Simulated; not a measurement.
InRh: the effect of functional

InRh:

```
In Rh
1.0
     3.17455    0.00000    0.00000
     0.00000    3.17455    0.00000
     0.00000    0.00000    3.17455
In Rh
1 1
Direct
  0.50000 0.50000 0.50000
  0.00000 0.00000 0.00000
```

The cell isn't the ideal one: volume scaled by 0.98.

Alike in all runs:

```yaml
Program: an electronic-structure code
Task: single point
Potentials_or_basis: all-electron LAPW, scalar-relativistic
Cutoff: 267 eV (chosen from the basis error)
Basis_error_allowed: 0.001 eV/atom
k_mesh: 8 × 8 × 8
Occupations: fermi-dirac, width 0.05 eV
Spin: no spin polarisation
```

Question: One run gave: pressure 5.2 GPa. Which functional did it use?
A. LDA
B. PBEsol
C. r2SCAN

Answer: C.

| functional | pressure (GPa) |
| --- | --- |
| LDA | -2.4 |
| PBEsol | 2.5 |
| r2SCAN | 5.2 |

Run times: 3 timed runs behind this (inputs of 2 atoms) took 11 to 18 s of wall time each, on one thread of Intel Xeon at 2.7 GHz. The hosts were shared, so the times are rough. The program was a development build.
